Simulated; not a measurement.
Band structure of CaZn2P2

```
Ca Zn P
1.0
     4.01543    0.00000    0.00000
    -2.00772    3.47747    0.00000
     0.00000    0.00000    6.81288
Ca Zn P
1 2 2
Direct
  0.00000 0.00000 0.00000
  0.33333 0.66667 0.63328
  0.66667 0.33333 0.36672
  0.66667 0.33333 0.73625
  0.33333 0.66667 0.26375
```

Atom numbers follow the list: Ca1, Zn2, Zn3, P4, P5.

Structure from Materials Project entry mp-9569 (possibly hypothetical), not relaxed further.

The calculation used an electronic-structure code, DFT, PBEsol, all-electron LAPW, scalar-relativistic.

The runs use a Γ-centred 7×7×4 k mesh, Fermi–Dirac smearing of 0.01 eV, basis error target 0.5 meV/atom, no spin polarisation.

Points in fractions of the reciprocal vectors of this cell: Γ (0, 0, 0), M (0.5, 0, 0), K (0.333, 0.333, 0), A (0, 0, 0.5), L (0.5, 0, 0.5), H (0.333, 0.333, 0.5). The path joins them by straight lines in the order Γ–M–K–Γ–A–L–H–A–L; legs that retrace an earlier one aren't tabulated. Energies are in eV from the top of the valence band.

Task: Is there a gap, and where are the band edges?

Result: 0.75 eV, indirect from Γ to M (0.5, 0, 0).

Task: List the levels between -14 and 4 eV at the symmetry points.

Result: 
Γ: -11.93, -10.59, -7.54 (×2), -7.47 (×2), -7.21 (×2), -7.16, -7.10, -6.96 (×2), -5.48, -1.35 (×2), -0.08, 0.00 (×2), 0.96, 1.66, 2.18, 2.65 (×2), 3.49 (×2)
M: -10.60, -10.29, -7.43, -7.40, -7.35, -7.32, -7.25, -7.18, -7.16, -7.07, -6.97, -6.85, -5.76, -4.60, -3.22, -2.55, -2.30, -1.51, 0.75, 2.81, 2.88
K: -10.32 (×2), -7.39, -7.37 (×2), -7.31, -7.26, -7.18 (×2), -7.05, -6.78 (×2), -5.08 (×2), -4.56, -2.54 (×2), -2.42, 2.86, 3.23 (×2), 3.73 (×2)
A: -11.66, -10.99, -7.55 (×2), -7.47 (×2), -7.43, -7.20 (×2), -7.07, -6.96 (×2), -4.17, -2.21, -0.87 (×2), -0.75 (×2), 1.00, 2.15, 2.68 (×2), 3.99
L: -10.64, -10.21, -7.50, -7.40, -7.35, -7.32, -7.25, -7.18, -7.17, -7.02, -6.96, -6.84, -5.71, -5.19, -2.77, -2.70, -1.26, -1.20, 1.07, 1.70, 2.38, 2.43, 3.72
H: -10.31 (×2), -7.38 (×2), -7.37, -7.31, -7.28, -7.19 (×2), -7.06, -6.77 (×2), -5.27 (×2), -4.19, -3.04, -1.93 (×2), 2.02 (×2), 3.97

Time and hardware: the run behind this (5 atoms in its input) took 42 s of wall time on 2 threads (processor not recorded). The command was `dft run input.yaml --threads 2 --pin off --max-ram 6144MiB --backend cpu --events-out ev --progress --plain --runs-dir out`. The program was a development build.
